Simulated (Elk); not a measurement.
# BAs: functional and spin–orbit coupling in an all-electron code

```yaml
crystal:
  lattice:
    - [0.00000, 2.40963, 2.40963]
    - [2.40963, 0.00000, 2.40963]
    - [2.40963, 2.40963, 0.00000]
  atoms:
    - { symbol: B, position: [0.75000, 0.75000, 0.75000] }
    - { symbol: As, position: [0.00000, 0.00000, 0.00000] }
```

Atom numbers follow the list: B1, As2.

The cell is the one relaxed in the Materials Project (mp-10044), not relaxed further here; entries there can be hypothetical.

The calculation used Elk 11.2.3 with local patches, DFT, PBE, all-electron APW+lo, Dirac cores, scalar-relativistic bands.

Settings: a Γ-centred 9×9×9 k mesh, Fermi–Dirac smearing of 0.0272 eV, R·Kmax = 8 on the mean sphere radius, lmax = 10, no spin polarisation; no run of a second program bears this one out, and levels, gaps and moments can depend on Elk's basis and start.

Sphere radii are held at B 1.55, As 2.06 bohr in all runs.

```json
{"run": "base (PBE)", "gap on the k mesh (eV)": "1.27", "sphere charge B1 (e)": "3.361", "sphere charge As2 (e)": "30.625"}
{"run": "spin-orbit coupling on", "gap on the k mesh (eV)": "1.20", "sphere charge B1 (e)": "3.361", "sphere charge As2 (e)": "30.626"}
{"run": "TB-mBJ exchange potential", "gap on the k mesh (eV)": "1.83", "sphere charge B1 (e)": "3.314", "sphere charge As2 (e)": "30.614"}
{"run": "functional AM05", "gap on the k mesh (eV)": "1.21", "sphere charge B1 (e)": "3.347", "sphere charge As2 (e)": "30.629"}
{"run": "functional LDA", "gap on the k mesh (eV)": "1.20", "sphere charge B1 (e)": "3.357", "sphere charge As2 (e)": "30.649"}
{"run": "TB-mBJ exchange potential and spin-orbit coupling", "gap on the k mesh (eV)": "1.77", "sphere charge B1 (e)": "3.314", "sphere charge As2 (e)": "30.614"}
```

TB-mBJ is a potential without an energy functional, made for band gaps.

Run times: 6 timed runs behind this (inputs of 2 atoms) needed 75 s to 6 min of wall time each (median 1.9 min), on one thread of Arm Neoverse N1 (where recorded). Launch command of the longest: `OMP_NUM_THREADS=1 elk`. Some hosts were shared, so the times are rough.
